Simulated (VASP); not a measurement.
A run of VASP 6.6.1:

INCAR

```
SYSTEM = TaSiAs
PREC = Accurate
ENCUT = 600
EDIFF = 1E-6
ISMEAR = -1
SIGMA = 0.05
LREAL = .FALSE.
LASPH = .TRUE.
NELM = 60
ALGO = Normal
ISIF = 3
LWAVE = .FALSE.
LCHARG = .FALSE.
GGA = PS
IBRION = 2
NSW = 40
EDIFFG = -0.005
PSTRESS = 300
```

File KPOINTS:

```
Automatic mesh
0
G
  6 6 3
  0 0 0
```

Contents of POSCAR:

```
TaSiAs
1.0
    3.4990000000      0.0000000000      0.0000000000
    0.0000000000      3.4990000000      0.0000000000
    0.0000000000      0.0000000000      7.8570000000
Ta As Si
2 2 2
Direct
    0.0000000000      0.5000000000      0.7440000000
    0.5000000000      0.0000000000      0.2560000000
    0.0000000000      0.5000000000      0.3910000000
    0.5000000000      0.0000000000      0.6090000000
    0.5000000000      0.5000000000      0.0000000000
    0.0000000000      0.0000000000      0.0000000000
```

Potentials or basis: VASP PAW PBE potentials, release 64 (Ta_pv, As, Si).

Launch:

```bash
$ cat potpaw_PBE.64/Ta_pv/POTCAR potpaw_PBE.64/As/POTCAR potpaw_PBE.64/Si/POTCAR > POTCAR
$ mpirun -np 1 vasp_std > vasp.out
```

Hardware: 1 thread of Intel(R) Xeon(R) 6975P-C (Granite Rapids), with other jobs on the host.

**Question.** How long does it take, and how much memory?

**Answer.** Run time: 3.4 min on 1 thread of Intel(R) Xeon(R) 6975P-C (Granite Rapids), on a shared host, peak memory 0.26 GiB. Counts: scf iterations 87, k points 20, ion steps 14.
